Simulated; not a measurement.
**Field gradients against strain in TlBiS₂**

```
CELL_PARAMETERS angstrom
2.05205 1.18475 7.29067
-2.05205 1.18475 7.29067
0.00000 -2.36950 7.29067
ATOMIC_POSITIONS crystal
Tl 0.50000 0.50000 0.50000
Bi 0.00000 0.00000 0.00000
S 0.26240 0.26240 0.26240
S 0.73760 0.73760 0.73760
```

Atoms are numbered in the order listed.

Structure: COD 2209681, as refined from experiment and not relaxed.

Computed with an electronic-structure code, DFT, PBEsol, all-electron PAW with datasets made for the crystal, scalar-relativistic.

Settings: a Γ-centred 8×8×8 k mesh, Fermi–Dirac smearing of 0.03 eV, cutoff 260 eV (chosen by the program for this cell), no spin polarisation.

The strain is applied along the Cartesian axes of the cell as listed (the other components stay zero). Fractional coordinates are held (clamped ions).

The columns are Cartesian components of the electric field gradient at the nuclei, in 10²¹ V/m².

No spin–orbit coupling: at heavy atoms the gradients can be off by tens of per cent for that reason.

Only quantities that a quadratic follows smoothly over the whole series are listed; rougher ones are left out.

```tsv
εxx = εyy	Vzz at Tl1	Vzz at Bi2	Vzz at S3
-0.0200	-8.45	2.21	-0.08
0.0000	-7.45	1.76	-0.53
0.0100	-6.96	1.57	-0.76
0.0200	-6.47	1.40	-1.00
```

(1) Fit the series and give the gradient–strain slopes.

(2) One run, at εxx = εyy = -0.0100, is withheld. Predict its row.

## Answers

(1) Least-squares fits y = p0 + p1 x + p2 x² to the rows give Vzz at Tl1: p1 = 49.5, p2 = -23; Vzz at Bi2: p1 = -20.2, p2 = 110; Vzz at S3: p1 = -23, p2 = -27. The slopes p1 are in 10²¹ V/m² per unit strain, for clamped ions.

(2) The fits give -7.95, 1.97, -0.30; the run gave -7.95, 1.97, -0.30.

Run times: 5 timed runs behind this (inputs of 4 atoms) took 27 to 37 s of wall time each (median 30 s), on one thread of Arm Neoverse V2 or Intel Xeon Platinum 8259CL (Skylake/Cascade Lake). Launch command: `dft run input.yaml --threads 1 --pin off --max-ram 4096MiB --backend cpu --events-out ev --progress --plain --runs-dir out`. The hosts were shared, and the program was a development build.
